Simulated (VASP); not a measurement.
A run of VASP 6.6.1:

Contents of INCAR:

```
SYSTEM = Mg3Sn
ALGO = Normal
EDIFF = 1E-7
ENCUT = 520
GGA = CA
ISIF = 2
ISMEAR = 0
LASPH = .True.
LCHARG = .False.
LREAL = .False.
LWAVE = .False.
NBANDS = 18
NELM = 100
PREC = Accurate
SIGMA = 0.1
```

File KPOINTS:

```
k-points
0
Gamma
  6 6 6
  0 0 0
```

The input POSCAR:

```
Mg3Sn
4.4459
    0.999991919904      0.000000000000      0.000000000000
    0.000000000000      0.999991919904      0.000000000000
    0.000000000000      0.000000000000      0.999991919904
Sn Mg
1 3
Direct
    0.0000000000      0.0000000000      0.0000000000
    0.0000000000      0.5000000000      0.5000000000
    0.5000000000      0.0000000000      0.5000000000
    0.5000000000      0.5000000000      0.0000000000
```

Potentials or basis: VASP PAW LDA potentials, release 64 (Sn_d, Mg).

Command:

```sh
$ cat potpaw_LDA.64/Sn_d/POTCAR potpaw_LDA.64/Mg/POTCAR > POTCAR
$ mpirun -np 1 vasp_std > vasp.out
```

Hardware: 1 thread of AMD EPYC 9R45 (Zen 5), on a shared host.

Task: Estimate the wall time of this run.

Result: It took 17 s on 1 thread of AMD EPYC 9R45 (Zen 5), with other jobs on the host, peak memory 0.15 GiB. Counts: scf iterations 13, k points 20.
